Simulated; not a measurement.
Crystal: CrB2.

```xyz
3
Lattice="2.9700 0.0000 0.0000 -1.4850 2.5721 0.0000 0.0000 0.0000 3.0700" Properties=species:S:1:pos:R:3 pbc="T T T"
Cr    0.0000    0.0000    0.0000
B     1.4850    0.8574    1.5350
B     0.0000    1.7147    1.5350
```

```yaml
Program: an electronic-structure code
Task: relaxation of cell and atoms
Functional: PBE
Potentials_or_basis: built-in PAW
Cutoff: "420 eV (not typed: the program's choice for these potentials)"
k_mesh: 10 × 10 × 9
Occupations: fermi-dirac, width 0.05 eV
Spin: collinear spin, ferromagnetic start
Starting_moments: "[3.0, 0.0, 0.0] μB"
```

At the start: volume 7.82 Å³/atom.

Question: How do energy, volume and symmetry change on relaxing?

Answer: It ends after 5 steps and the volume is 7.67 Å³/atom (-1.9 %); space group P6/mmm (No. 191, to 0.05 Å); moment 1.16 μB per cell.

The path:
| step | energy change (eV) | largest force (eV/Å) | volume (Å³) |
| --- | --- | --- | --- |
| 1 | 0.0000 | 0.0000 | 23.45 |
| 2 | -0.0066 | 0.0000 | 23.20 |
| 3 | -0.0081 | 0.0000 | 23.02 |
| 4 | -0.0081 | 0.0000 | 23.01 |
| 5 | -0.0075 | 0.0000 | 23.01 |

Final structure:
```cif
data_structure
_symmetry_space_group_name_H-M 'P 1'
_symmetry_Int_Tables_number 1
_cell_length_a 2.9608
_cell_length_b 2.9608
_cell_length_c 3.0308
_cell_angle_alpha 90.000
_cell_angle_beta 90.000
_cell_angle_gamma 120.000
_cell_volume 23.01
loop_
_atom_site_label
_atom_site_type_symbol
_atom_site_fract_x
_atom_site_fract_y
_atom_site_fract_z
_atom_site_occupancy
Cr1 Cr 0.00000 0.00000 0.00000 1
B1 B 0.66667 0.33333 0.50000 1
B2 B 0.33333 0.66667 0.50000 1
```

Caveat: the plane-wave basis is chosen anew once the cell has moved, so the energies of steps on either side of that aren't comparable; a cell with one magnetic atom can't hold antiferromagnetic order, which such compounds often take.

The PBE cell relaxation behind this (3 atoms in its input) took 3.8 s (wall time) on 2 threads of AMD EPYC 9R45 (Zen 5), with a peak memory of 0.4 GiB. The command was `dft run input.yaml --threads 2 --pin off --max-ram 5632MiB --backend cpu --events-out ev --progress --plain --runs-dir out`. The host was shared, and the program was a development build.
